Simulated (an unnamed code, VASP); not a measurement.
MgO2 in VASP and in the unnamed code

```
CELL_PARAMETERS angstrom
4.82861 0.00000 0.00000
0.00000 4.82861 0.00000
0.00000 0.00000 4.82861
ATOMIC_POSITIONS crystal
Mg 0.00000 0.00000 0.00000
Mg 0.50000 0.00000 0.50000
Mg 0.50000 0.50000 0.00000
Mg 0.00000 0.50000 0.50000
O 0.58942 0.91058 0.08942
O 0.91058 0.08942 0.58942
O 0.08942 0.58942 0.91058
O 0.41058 0.41058 0.41058
O 0.58942 0.58942 0.58942
O 0.91058 0.41058 0.08942
O 0.08942 0.91058 0.41058
O 0.41058 0.08942 0.91058
```

The cell is a database's computed one.

Alike in both runs: task relaxation of cell and atoms; functional revPBE; dispersion D3(BJ); k mesh 6 × 6 × 6; occupations fermi-dirac, width 0.05 eV; no spin polarisation.

|  | VASP | unnamed code |
| --- | --- | --- |
| version | VASP 6.6.1 | unnamed code |
| potentials or method | VASP PAW PBE potentials, release 64 (Mg, O) | unnamed-code PAW |
| plane-wave cutoff (eV) | 600 | 420 |
| valence electrons in the cell | 56 | 88 |

VASP gave:

- gap on the k mesh at the Fermi level, each at its own relaxed structure (eV): 3.93
- relaxed volume (Å³/atom): 9.51
- relaxed cell length with the largest relative difference (Å): 4.851
- energy change over the relaxation (meV/atom): -1

Problem. Which values does the unnamed code return?

Solution. gap on the k mesh at the Fermi level, each at its own relaxed structure (eV): 3.99; relaxed volume (Å³/atom): 9.58; relaxed cell length with the largest relative difference (Å): 4.862; energy change over the relaxation (meV/atom): -2.

The two sets of potentials don't hold the same shells in valence.

Caveats: the PAW data sets were made with another functional, which shifts forces and pressure a little (VASP); the plane-wave basis is chosen anew once the cell has moved, so the energies of steps on either side of that aren't comparable (unnamed code); the pressure holds a Pulay correction of +0.8 GPa for the finite cutoff (unnamed code); the PAW data sets come from PBE, with cores solved anew for the run's functional, which leaves a small shift of forces and pressure (unnamed code). As with any semilocal functional, this revPBE gap is likely too small. A k mesh can miss the band edges.

How long it took:

- unnamed code: 14 s of wall time on 4 threads of an Arm Neoverse V2, started by `dft run input.yaml --threads 4 --pin off --max-ram 11264MiB --backend cpu --events-out ev --progress --plain --runs-dir out`.

Each run was timed once on a shared host, so it is rough. The unnamed code's time covers its whole relaxation, of 6 steps. The unnamed code was a development build.
